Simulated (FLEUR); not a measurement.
# K2Se under changes of volume

One of the cells (37.690 Å³/atom); the others are scaled copies at fixed shape and fractional positions:

```
Se K
1.0
     0.00000    3.83800    3.83800
     3.83800    0.00000    3.83800
     3.83800    3.83800    0.00000
Se K
1 2
Direct
  0.00000 0.00000 0.00000
  0.75000 0.75000 0.75000
  0.25000 0.25000 0.25000
```

* Program: FLEUR MaX-R8.1 (later development tree)
* Functional: PBEsol
* Potentials or basis: all-electron
* Basis: FLAPW
* Kmax: 4.1 1/bohr
* k mesh: 6 × 6 × 6
* Occupations: fermi-dirac, width 0.05 eV
* Spin: no spin polarisation

```csv
volume (Å³/atom),energy over the lowest point (meV/atom),gap on the mesh (eV)
35.428,2.66,2.19
36.182,0.42,2.14
36.936,0.00,2.10
37.690,1.22,2.06
38.444,?,?
39.197,7.90,1.98
39.951,13.06,1.94
```

Question: What does the run at 38.444 Å³/atom give?

Answer: Energy over the lowest point 3.91 meV/atom; gap on the mesh 2.02 eV.

Worked out: A Birch-Murnaghan fit of order 3 (a polynomial in V^(-2/3)) to the other rows has its minimum at 36.74 Å³/atom with B0 = V·E''(V) = 17.4 GPa and B' = 4.4. It gives 3.91 meV/atom at 38.444 Å³/atom, against the run's 3.91. A straight line through the other rows of the gap, of slope -2.05 eV per unit of ln V, gives 2.02 eV, against the run's 2.02.

Energies are extrapolated to zero smearing.

A mesh can miss the band edges. Spin-orbit coupling on Se is left out.

Timing: 7 timed runs behind this (PBEsol equation of state; inputs of 3 atoms) took 26 to 31 s of wall time each (median 27 s), on 4 MPI ranks of Intel Xeon 6975P-C (Granite Rapids). Launch command: `inpgen -f crystal.txt -profile fastHighL; mpirun -n 4 fleur_MPI -pe_per_kpt 1`. The hosts were shared with other jobs.
